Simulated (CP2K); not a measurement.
# ReSe2 (P-1) in CP2K: reference runs

How does ReSe2 come out in PBE? The cell is run as given and disturbed.

All numbers are computed with CP2K 2026.2; they aren't measurements. Logs are shortened: lines on timing, memory, paths and dates and some standing lists are left out, and cuts for length are marked.

## Step 1: The structure

The typed cell holds 12 atoms: a = 6.606 Å, b = 6.720 Å, c = 6.727 Å, α = 91.82°, β = 104.93°, γ = 118.93°.

## Step 2: Single point, PBE

rese2_scf.inp reads:

```
&GLOBAL
  PROJECT rese2_scf
  RUN_TYPE ENERGY_FORCE
  PRINT_LEVEL LOW
&END GLOBAL
&FORCE_EVAL
  METHOD QS
  STRESS_TENSOR ANALYTICAL
  &DFT
    BASIS_SET_FILE_NAME BASIS_MOLOPT_UZH
    POTENTIAL_FILE_NAME POTENTIAL_UZH
    &MGRID
      CUTOFF 450
      REL_CUTOFF 60
      NGRIDS 4
    &END MGRID
    &QS
      METHOD GPW
      EPS_DEFAULT 1.0E-10
    &END QS
    &KPOINTS
      SCHEME MONKHORST-PACK 5 5 4
      GAMMA_CENTERED T
      SYMMETRY T
      SYMMETRY_BACKEND SPGLIB
    &END KPOINTS
    &SCF
      SCF_GUESS ATOMIC
      EPS_SCF 1.0E-6
      MAX_SCF 100
      ADDED_MOS 42
      CHOLESKY OFF
      EPS_EIGVAL 1.0E-7
      &DIAGONALIZATION ON
        ALGORITHM STANDARD
      &END DIAGONALIZATION
      &MIXING ON
        METHOD BROYDEN_MIXING
        ALPHA 0.4
        BETA 1.5
        NBUFFER 8
      &END MIXING
      &SMEAR ON
        METHOD FERMI_DIRAC
        ELECTRONIC_TEMPERATURE 580.23
      &END SMEAR
    &END SCF
    &XC
      &XC_FUNCTIONAL
        &GGA_X_PBE
        &END GGA_X_PBE
        &GGA_C_PBE
        &END GGA_C_PBE
      &END XC_FUNCTIONAL
    &END XC
    &PRINT
      &KPOINTS ON
      &END KPOINTS
      &MULLIKEN ON
      &END MULLIKEN
      &MO ON
        ENERGIES T
        OCCUPATION_NUMBERS T
        &EACH
          QS_SCF 0
        &END EACH
        ADD_LAST NUMERIC
      &END MO
      &LOWDIN ON
      &END LOWDIN
      &HIRSHFELD ON
        SHAPE_FUNCTION DENSITY
      &END HIRSHFELD
    &END PRINT
  &END DFT
  &SUBSYS
    &CELL
      A 6.6065000000 0.0000000000 0.0000000000
      B -3.2505440691 5.8810702610 0.0000000000
      C -1.7331874072 -1.2020717223 6.3879812794
      PERIODIC XYZ
    &END CELL
    &COORD
      SCALED
      Re  0.2526000000 0.6973000000 0.5057000000
      Re  0.7474000000 0.3027000000 0.4943000000
      Re  0.6962000000 0.6980000000 0.5063000000
      Re  0.3038000000 0.3020000000 0.4937000000
      Se  0.0107000000 0.8779000000 0.2911000000
      Se  0.9893000000 0.1221000000 0.7089000000
      Se  0.0170000000 0.6380000000 0.7780000000
      Se  0.9830000000 0.3620000000 0.2220000000
      Se  0.5125000000 0.6400000000 0.7772000000
      Se  0.4875000000 0.3600000000 0.2228000000
      Se  0.5107000000 0.8779000000 0.2911000000
      Se  0.4893000000 0.1221000000 0.7089000000
    &END COORD
    &KIND Re
      BASIS_SET TZVP-MOLOPT-PBE-GTH-q15
      POTENTIAL GTH-PBE-q15
    &END KIND
    &KIND Se
      BASIS_SET TZVP-MOLOPT-PBE-GTH-q6
      POTENTIAL GTH-PBE-q6
    &END KIND
    &PRINT
      &ATOMIC_COORDINATES ON
      &END ATOMIC_COORDINATES
      &CELL ON
      &END CELL
    &END PRINT
  &END SUBSYS
  &PRINT
    &FORCES ON
    &END FORCES
    &STRESS_TENSOR ON
    &END STRESS_TENSOR
  &END PRINT
&END FORCE_EVAL
```

Potentials or basis: POTENTIAL_UZH Re GTH-PBE-q15, Se GTH-PBE-q6; TZVP-MOLOPT-PBE-GTH basis.

Run with:

```bash
OMP_NUM_THREADS=1 mpirun -n 8 cp2k.psmp -i rese2_scf.inp -o rese2_scf.out
```

rese2_scf.out:

```text

 CP2K| version string:                                       CP2K version 2026.2
 CP2K| Input file name                                             rese2_scf.inp

 GLOBAL| Force Environment number                                              1
 GLOBAL| Basis set file name                                    BASIS_MOLOPT_UZH
 GLOBAL| Potential file name                                       POTENTIAL_UZH
 GLOBAL| MM Potential file name                                     MM_POTENTIAL
 GLOBAL| Coordinate file name                                      __STD_INPUT__
 GLOBAL| Method name                                                        CP2K
 GLOBAL| Project name                                                  rese2_scf
 GLOBAL| Run type                                                   ENERGY_FORCE
 GLOBAL| FFT library                                                       FFTW3
 GLOBAL| Diagonalization library                                       ScaLAPACK
 GLOBAL| Cholesky decomposition library                                ScaLAPACK
 GLOBAL| DGEMM library                                                      BLAS
 GLOBAL| Direct generalized diagonalization requested                          F
 GLOBAL| Matrix multiplication library                                 ScaLAPACK
 GLOBAL| Global print level                                                  LOW
 GLOBAL| Total number of message passing processes                             8
 GLOBAL| Number of threads for this process                                    1
 GLOBAL| CPU model name                                 Intel(R) Xeon(R) 6975P-C

 CELL| Volume [angstrom^3]:                                           248.194094
 CELL| Vector a [angstrom]:       6.606     0.000     0.000   |a| =     6.606500
 CELL| Vector b [angstrom]:      -3.251     5.881     0.000   |b| =     6.719600
 CELL| Vector c [angstrom]:      -1.733    -1.202     6.388   |c| =     6.727200
 CELL| Angle (b,c), alpha [degree]:                                    91.820000
 CELL| Angle (a,c), beta  [degree]:                                   104.930000
 CELL| Angle (a,b), gamma [degree]:                                   118.930000
 CELL| Numerically orthorhombic:                                              NO
 CELL| Periodicity                                                           XYZ

 CELL_REF| Volume [angstrom^3]:                                       248.194094
 CELL_REF| Vector a [angstrom     6.606     0.000     0.000   |a| =     6.606500
 CELL_REF| Vector b [angstrom    -3.251     5.881     0.000   |b| =     6.719600
 CELL_REF| Vector c [angstrom    -1.733    -1.202     6.388   |c| =     6.727200
 CELL_REF| Angle (b,c), alpha [degree]:                                91.820000
 CELL_REF| Angle (a,c), beta  [degree]:                               104.930000
 CELL_REF| Angle (a,b), gamma [degree]:                               118.930000
 CELL_REF| Numerically orthorhombic:                                          NO
 CELL_REF| Periodicity                                                       XYZ
[... 9 lines left out ...]
 TOTAL NUMBERS AND MAXIMUM NUMBERS

  Total number of            - Atomic kinds:                                   2
                             - Atoms:                                         12
                             - Shell sets:                                    12
                             - Shells:                                       100
                             - Primitive Cartesian functions:                 56
                             - Cartesian basis functions:                    308
                             - Spherical basis functions:                    276

  Maximum angular momentum of- Orbital basis functions:                        3
                             - Local part of the GTH pseudopotential:          2
                             - Non-local part of the GTH pseudopotential:      4

 MODULE QUICKSTEP: ATOMIC COORDINATES IN ANGSTROM

   Atom Kind Element         X             Y             Z       Z(eff)     Mass
      1    1 Re   75     -1.474275      3.492983      3.230402  15.0000 186.2070
      2    1 Re   75      3.097044      1.186016      3.157579  15.0000 186.2070
      3    1 Re   75      1.453053      3.496378      3.234235  15.0000 186.2070
      4    1 Re   75      0.169716      1.182620      3.153746  15.0000 186.2070
      5    2 Se   34     -3.287494      4.813069      1.859541   6.0000  78.9600
      6    2 Se   34      4.910262     -0.134070      4.528440   6.0000  78.9600
      7    2 Se   34     -3.309956      2.816911      4.969849   6.0000  78.9600
      8    2 Se   34      4.932725      1.862088      1.418132   6.0000  78.9600
[... 120 lines left out ...]
  Core density on regular grids:              107.9999999858       -0.0000000142
  Total charge density on r-space grids:       -0.0000000135
  Total charge density g-space grids:          -0.0000000135

  Overlap energy of the core charge distribution:               0.00000019491696
  Self energy of the core charge distribution:               -638.03507503095273
  Core Hamiltonian energy:                                    141.55153036875396
  Hartree energy:                                             155.11473110979489
  Exchange-correlation energy:                                -51.32453671423391
  Electronic entropic energy:                                  -0.00000344693622
  Fermi energy:                                                 0.30307260022855

  Total energy:                                              -392.69335351864447
  Total energy (extrapolated to T->0):                       -392.69335179517634

 MO| EIGENVALUES AND OCCUPATION NUMBERS FOR K POINT 1
 MO|
 MO|  Index      Eigenvalue [a.u.]        Eigenvalue [eV]             Occupation
 MO|      1              -2.656920             -72.298464               2.000000
 MO|      2              -2.655781             -72.267483               2.000000
 MO|      3              -2.655529             -72.260625               2.000000
 MO|      4              -2.655468             -72.258960               2.000000
 MO|      5              -1.280184             -34.835573               2.000000
 MO|      6              -1.278916             -34.801076               2.000000
[... 1414 lines left out ...]
 MO|     95               0.763642              20.779761               0.000000
 MO|     96               0.764393              20.800195               0.000000
 MO| Sum:                                                             108.000295
 MO| E(Fermi):            0.303073 a.u.          8.247025 eV

 [... the levels of further k-points ...]

 !-----------------------------------------------------------------------------!
                     Mulliken Population Analysis

 #  Atom  Element  Kind  Atomic population                           Net charge
       1     Re       1         15.428962                             -0.428962
       2     Re       1         15.428961                             -0.428961
       3     Re       1         15.391878                             -0.391878
       4     Re       1         15.391878                             -0.391878
       5     Se       2          5.829446                              0.170554
       6     Se       2          5.829446                              0.170554
       7     Se       2          5.811299                              0.188701
       8     Se       2          5.811299                              0.188701
       9     Se       2          5.803002                              0.196998
      10     Se       2          5.803003                              0.196997
      11     Se       2          5.735412                              0.264588
      12     Se       2          5.735412                              0.264588
 # Total charge                            108.000000                 -0.000000

 !-----------------------------------------------------------------------------!

 !-----------------------------------------------------------------------------!
                           Hirshfeld Charges

  #Atom  Element  Kind  Ref Charge     Population                    Net charge
      1       Re     1      15.000         14.987                         0.013
      2       Re     1      15.000         14.987                         0.013
      3       Re     1      15.000         14.985                         0.015
      4       Re     1      15.000         14.985                         0.015
      5       Se     2       6.000          6.054                        -0.054
      6       Se     2       6.000          6.054                        -0.054
      7       Se     2       6.000          5.984                         0.016
      8       Se     2       6.000          5.984                         0.016
      9       Se     2       6.000          5.976                         0.024
     10       Se     2       6.000          5.976                         0.024
     11       Se     2       6.000          6.014                        -0.014
     12       Se     2       6.000          6.014                        -0.014

  Total Charge                                                           -0.000
 !-----------------------------------------------------------------------------!

 LOWDIN POPULATION ANALYSIS

 #  Atom  Element  Kind  Atomic population                           Net charge
       1     Re       1         16.896607                             -1.896607
       2     Re       1         16.896607                             -1.896607
       3     Re       1         16.873663                             -1.873663
       4     Re       1         16.873663                             -1.873663
       5     Se       2          5.115909                              0.884091
       6     Se       2          5.115909                              0.884091
       7     Se       2          5.042363                              0.957637
       8     Se       2          5.042362                              0.957638
       9     Se       2          5.014370                              0.985630
      10     Se       2          5.014370                              0.985630
      11     Se       2          5.057088                              0.942912
      12     Se       2          5.057088                              0.942912
 # Total charge                            108.000000                 -0.000000

 ENERGY| Total FORCE_EVAL ( QS ) energy [hartree]           -392.693359092094681

 FORCES| Atomic forces [hartree/bohr]
 FORCES|   Atom     x               y               z               |f|
 FORCES|      1 -2.63565756E-02 -1.83320894E-02 -1.90781343E-02   3.73458136E-02
 FORCES|      2  2.63565761E-02  1.83320900E-02  1.90781350E-02   3.73458145E-02
 FORCES|      3  3.21602585E-02  1.74869352E-02  3.60133223E-03   3.67837562E-02
 FORCES|      4 -3.21602593E-02 -1.74869350E-02 -3.60133110E-03   3.67837567E-02
 FORCES|      5  2.63694259E-03 -1.12637194E-02  7.13904363E-03   1.35937774E-02
 FORCES|      6 -2.63694292E-03  1.12637193E-02 -7.13904406E-03   1.35937776E-02
 FORCES|      7 -5.94828748E-03  1.12521216E-02 -1.32508333E-02   1.83732672E-02
 FORCES|      8  5.94828705E-03 -1.12521221E-02  1.32508306E-02   1.83732654E-02
 FORCES|      9  1.23833207E-02 -1.89899938E-02  5.78032381E-02   6.20901025E-02
 FORCES|     10 -1.23833199E-02  1.89899935E-02 -5.78032375E-02   6.20901017E-02
 FORCES|     11 -7.94486708E-03  2.92101489E-02 -3.64790401E-02   4.74033129E-02
 FORCES|     12  7.94486734E-03 -2.92101486E-02  3.64790408E-02   4.74033134E-02
 FORCES| Sum     5.28894983E-12  4.91382976E-12  2.57828481E-12
 FORCES| Total atomic force                                       7.66591585E-12

 STRESS| Analytical stress tensor [bar]
 STRESS|                        x                   y                   z
 STRESS|      x        5.96242751819E+04  -1.22254041885E+04   1.34639070033E+04
 STRESS|      y       -1.22254041885E+04   7.75886737928E+04  -2.68584649068E+04
 STRESS|      z        1.34639070033E+04  -2.68584649068E+04   1.04890132313E+05
 STRESS| 1/3 Trace                                             8.07010270959E+04
 STRESS| Determinant                                           4.21327770507E+14

 STRESS| Eigenvectors and eigenvalues of the analytical stress tensor [bar]
 STRESS|                        1                   2                   3
 STRESS| Eigenvalues   5.34354642726E+04   6.24893307723E+04   1.26178286243E+05
 STRESS|      x           0.889776628959     -0.375148219643      0.259925689107
 STRESS|      y           0.456364427404      0.724599966425     -0.516416883978
 STRESS|      z           0.005390729018      0.578116512440      0.815936417918
```

Run time: 49 s. Hardware: 8 MPI ranks of Intel Xeon 6975P-C (Granite Rapids), shared host.

What came out:

```
Free energy            : -10685.7297 eV
Pressure               : 8.1 GPa
Largest force          : 3.193 eV/Å
Band gap on the k mesh : 0.73 eV, indirect (least direct gap 0.90 eV)
Mulliken charges       : Re -0.43, -0.39; Se +0.17, +0.19, +0.20, +0.26 e
Hirshfeld charges      : Re +0.01; Se -0.05, +0.02, -0.01 e
```

Forces in eV/Å, atoms in the order of the input:
```
Re  -1.355 -0.943 -0.981
Re   1.355  0.943  0.981
Re   1.654  0.899  0.185
Re  -1.654 -0.899 -0.185
Se   0.136 -0.579  0.367
Se  -0.136  0.579 -0.367
Se  -0.306  0.579 -0.681
Se   0.306 -0.579  0.681
Se   0.637 -0.977  2.972
Se  -0.637  0.977 -2.972
Se  -0.409  1.502 -1.876
Se   0.409 -1.502  1.876
```

Caveat: Mulliken charges move with the basis; spin-orbit coupling is left out, which moves the levels of the heavy elements; an odd mesh through Γ misses points on the zone boundary, where band edges often lie; the basis of atomic orbitals isn't converged, which shifts pressures, moduli and gaps; forces of over 1 eV/Å show positions far from the minimum, so gaps and moduli don't describe the material at rest.

## Step 3: Single point, PBE (atoms moved at random, drawn with an rms of 0.05 Å)

rese2_scf.inp: that of step 2 with these lines changed.

```diff
@@ -14,3 +14,3 @@
       REL_CUTOFF 60
-      NGRIDS 4
+      NGRIDS 5
     &END MGRID
@@ -48,7 +48,3 @@
     &XC
-      &XC_FUNCTIONAL
-        &GGA_X_PBE
-        &END GGA_X_PBE
-        &GGA_C_PBE
-        &END GGA_C_PBE
+      &XC_FUNCTIONAL PBE
       &END XC_FUNCTIONAL
@@ -84,14 +80,14 @@
       SCALED
-      Re  0.2526000000 0.6973000000 0.5057000000
-      Re  0.7474000000 0.3027000000 0.4943000000
-      Re  0.6962000000 0.6980000000 0.5063000000
-      Re  0.3038000000 0.3020000000 0.4937000000
-      Se  0.0107000000 0.8779000000 0.2911000000
-      Se  0.9893000000 0.1221000000 0.7089000000
-      Se  0.0170000000 0.6380000000 0.7780000000
-      Se  0.9830000000 0.3620000000 0.2220000000
-      Se  0.5125000000 0.6400000000 0.7772000000
-      Se  0.4875000000 0.3600000000 0.2228000000
-      Se  0.5107000000 0.8779000000 0.2911000000
-      Se  0.4893000000 0.1221000000 0.7089000000
+      Re  0.2482430000 0.6928730000 0.5050280000
+      Re  0.7533510000 0.3034440000 0.4900730000
+      Re  0.6917350000 0.6909560000 0.5040110000
+      Re  0.3035920000 0.2968820000 0.4879280000
+      Se  0.0213710000 0.8867730000 0.2935090000
+      Se  0.9901000000 0.1252150000 0.7119090000
+      Se  0.0112750000 0.6400730000 0.7812110000
+      Se  0.9885570000 0.3730130000 0.2283590000
+      Se  0.5140360000 0.6449070000 0.7781220000
+      Se  0.4735970000 0.3582190000 0.2225550000
+      Se  0.5054150000 0.8756540000 0.2892810000
+      Se  0.4849270000 0.1149550000 0.7004660000
     &END COORD
```

Potentials or basis: POTENTIAL_UZH Re GTH-PBE-q15, Se GTH-PBE-q6; TZVP-MOLOPT-PBE-GTH basis.

Run with:

```bash
OMP_NUM_THREADS=1 mpirun -n 8 cp2k.psmp -i rese2_scf.inp -o rese2_scf.out
```

Run time: 64 s. Hardware: 8 MPI ranks of Intel Xeon 6975P-C (Granite Rapids), shared host.

The run converged. Its results:

* Free energy: -10685.4064 eV
* Pressure: 9.1 GPa
* Largest force: 4.194 eV/Å
* Band gap on the k mesh: 0.74 eV, indirect (least direct gap 0.87 eV)
* Mulliken charges: Re -0.43, -0.44, -0.38, -0.39; Se +0.17, +0.15, +0.19, +0.20, +0.26, +0.28 e
* Hirshfeld charges: Re +0.01, +0.02; Se -0.06, +0.02, +0.03, -0.01 e

Forces in eV/Å, atoms in the order of the input:
```
Re  -1.176 -0.066 -0.034
Re  -0.059  0.825  1.048
Re   1.467  2.106  0.334
Re  -2.849 -0.508  2.285
Se  -0.370 -1.446 -0.171
Se   0.099  0.258 -0.708
Se   0.038  0.343 -1.100
Se   0.266 -1.439 -0.719
Se   0.772 -1.465  2.543
Se   1.135  1.118 -3.880
Se   0.076  1.397 -1.706
Se   0.601 -1.123  2.107
```

Stress tensor (GPa, compression positive):
```
 6.35 -0.73  0.39
-0.73  8.78 -1.82
 0.39 -1.82 12.08
```

Levels at points of the mesh, in eV from the valence-band top:
| k point | band 52 | band 53 | band 54 | band 55 | band 56 | band 57 |
| --- | --- | --- | --- | --- | --- | --- |
| (0.00, 0.00, 0.00) | -0.43 | -0.32 | -0.18 | 1.07 | 1.31 | 1.33 |
| (0.00, 0.00, 0.50) | -0.82 | -0.30 | -0.16 | 0.74 | 1.32 | 1.33 |

Caveat: Mulliken charges move with the basis; spin-orbit coupling is left out, which moves the levels of the heavy elements; an odd mesh through Γ misses points on the zone boundary, where band edges often lie; the basis of atomic orbitals isn't converged, which shifts pressures, moduli and gaps.
